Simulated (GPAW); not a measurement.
TiSe2 in GPAW: convergence with convergence criteria

The system is TiSe2.

```
CELL_PARAMETERS angstrom
3.53600 0.00000 0.00000
-1.76800 3.06227 0.00000
0.00000 0.00000 6.00400
ATOMIC_POSITIONS crystal
Se 0.66667 0.33333 0.74480
Se 0.33333 0.66667 0.25520
Ti 0.00000 0.00000 0.00000
```

| Quantity | Value |
| --- | --- |
| Program | GPAW 26.7.0 |
| Task | convergence study |
| Functional | PBE |
| Potentials or basis | GPAW PAW data sets (gpaw-data 1.2.1) |
| Cutoff | 600 eV |
| Basis | pw |
| k mesh | 7 × 7 × 4 |
| Occupations | fermi-dirac, width 0.05 eV |
| Spin | no spin polarisation |

These are the settings of the first run; the series varies convergence criteria, with any setting tied to it.

Hardware: 1 thread of Arm Neoverse V2, on a shared host.

| convergence criteria | energy less the tightest run, at zero smearing (meV/atom) | largest force (eV/Å) | SCF cycles | CPU time (s) | peak memory (GiB) |
| --- | --- | --- | --- | --- | --- |
| density=0.001 energy=0.01 eigenstates=0.0001 | 0.00 | 0.116 | 8 | 14 | 0.18 |
| default | 0.00 | 0.112 | 9 | 18 | 0.18 |
| density=1e-05 energy=1e-05 | 0.00 | 0.112 | 11 | 20 | 0.18 |
| density=1e-05 forces=0.0001 | 0.00 | 0.112 | 12 | 21 | 0.18 |
| density=1e-06 energy=1e-06 eigenstates=1e-10 | 0.00 | 0.112 | 12 | 22 | 0.18 |

Against the tightest run, the energy stays within 1 meV/atom from density=0.001 energy=0.01 eigenstates=0.0001 on; the largest force stays within 0.005 eV/Å from density=0.001 energy=0.01 eigenstates=0.0001 on. The tightest run that finished is the yardstick and may itself not be fully converged.
